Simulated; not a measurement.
# How far is PAW off for MnBr2?

```xyz
3
Lattice="3.8200 0.0000 0.0000 -1.9100 3.3082 0.0000 0.0000 0.0000 6.1900" Properties=species:S:1:pos:R:3 pbc="T T T"
Mn    0.0000    0.0000    0.0000
Br    0.0000    2.2055    1.5475
Br    1.9100    1.1027    4.6425
```

Atom numbers follow the list: Mn1, Br2, Br3.

The cell is COD entry 9009109, as deposited and not checked against the literature; nothing was relaxed. Its inner coordinates are ideal values, not refined ones.

The magnetic state is the one reached from the start moments; no search over orders was made, so it needn't be the ground state.

Levels of theory: DFT, PBE, PAW with the program's default frozen-core files, scalar-relativistic; DFT, PBE, all-electron PAW with datasets made for the crystal, scalar-relativistic; DFT, PBE, all-electron LAPW, scalar-relativistic.

For PAW: a Γ-centred 10×10×6 k mesh, Fermi–Dirac smearing of 0.05 eV, cutoff 420 eV, spin-polarised from start moments Mn1 4 μB. The crystal-made all-electron datasets (AE datasets) take a cutoff of 220 eV at this cell. LAPW targets a basis error of 1 meV/atom. The runs share mesh, smearing and spin set-up. Plane-wave (PAW) pressures include the program's estimate of the Pulay term.

Stress and pressure are positive in compression.

Levels count from the top of the valence band.

```csv
quantity,PAW,AE datasets,LAPW
pressure (GPa),1.19,1.20,1.20
stress xx (GPa),1.33,1.33,1.33
stress zz (GPa),0.93,0.93,0.93
"force on Br2, z (eV/Å)",-0.221,-0.221,-0.222
band gap (eV),1.421,1.426,1.426
moment of the cell (μB),5.000,5.000,5.000
highest filled spin-up level at A (eV),0.000,0.000,0.000
lowest empty spin-up level at A (eV),4.287,4.291,4.291
highest filled spin-up level at H (eV),-0.240,-0.239,-0.239
lowest empty spin-up level at H (eV),5.099,5.101,5.101
highest filled spin-up level at Γ (eV),-0.134,-0.134,-0.134
lowest empty spin-up level at Γ (eV),2.808,2.811,2.811
```

PAW's pressure differs from the LAPW value by about 0.01 GPa or less.

Timing: 3 timed runs behind this (inputs of 3 atoms) took 44 s to 2.1 min of wall time each, on one thread (processor not recorded). The program was a development build.
